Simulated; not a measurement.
**Zr2Al3: competing structures**

Method: DFT PBE, scalar-relativistic, plane waves, PAW. Settings: cutoff 420 eV, Γ-centred meshes no coarser than 0.19 Å⁻¹ for metals and 0.3 Å⁻¹ for insulators (2π included), Gaussian smearing.

These are static lattice energies at zero pressure. The comparison covers the computed candidates alone. The k mesh leaves about 4 meV/atom of noise in metals. No run is spin-polarised.

```
#               started from      space group  atoms  V (Å³/atom)  ΔE (meV/atom)  gap on mesh (eV)
1              database cell    Fdd2 (No. 43)     10         18.8              0              0.00
2  tetradymite type, changed   R-3m (No. 166)      5         19.1            206              0.00
3    A-type sesquioxide type  P-3m1 (No. 164)      5         21.6            471              0.00
4     corundum type, changed   R-3c (No. 167)     10         21.6            744              0.00
```

The lowest structure: Space group Fdd2 (No. 43), orthorhombic, a = 9.628 Å, b = 13.959 Å, c = 5.583 Å. Zr has 9 Al at 2.88–3.21 Å and 4 Zr at 3.41–3.44 Å (next Zr at 3.81 Å); Al on Wyckoff site a (2 atoms of the primitive cell) is coordinated by 4 Al at 2.66–2.71 Å, 4 Zr at 2.88–2.93 Å and 2 Zr at 3.21 Å; Al on Wyckoff site b (4 atoms of the primitive cell) has 4 Al at 2.66–2.80 Å and 6 Zr at 2.90–3.06 Å. Its energy against the elements is -0.52 eV/atom. The zero of energy is the lowest elemental structures computed at the same level; no fitted shifts are applied.

```xyz
10
Lattice="0.0000 6.9793 2.7917 4.8138 0.0000 2.7917 4.8138 6.9793 0.0000" Properties=species:S:1:pos:R:3 pbc="T T T"
Zr    4.1661   11.2050    2.7610
Zr    5.4615    2.7536    2.7610
Zr    3.0546    7.7153    4.1568
Zr    6.5730    6.2432    4.1568
Al    4.8138    6.9793    0.7251
Al    2.4069    3.4896    2.1210
Al    4.1567    5.3750    2.8091
Al    5.4709    8.5835    2.8091
Al    7.8778    8.8646    4.2049
Al    6.5635   12.0732    4.2049
```

The second: Space group R-3m (No. 166), trigonal, a = 4.518 Å, c = 16.206 Å. Zr has 9 Al at 2.83–3.12 Å, 1 Zr at 3.19 Å, 3 Zr at 3.42 Å and 1 Al at 3.68 Å; around Al on Wyckoff site a (1 atom of the primitive cell) lie 2 Al at 2.83 Å and 6 Zr at 2.83 Å; around Al on Wyckoff site c (2 atoms of the primitive cell) lie 3 Al at 2.62 Å, 1 Al at 2.83 Å and 6 Zr at 2.99–3.12 Å.

Run times: 8 of the runs behind this took 1.9 s to 5.3 min of wall time each (median 61 s), on one thread of various Intel Xeon processors (where recorded). Launch command of the longest: `dft run input.yaml --threads 1 --pin off --max-ram 2560MiB --backend cpu --events-out ev --progress --plain --runs-dir out`. Some hosts were shared, so the times are rough. The program was a development build.
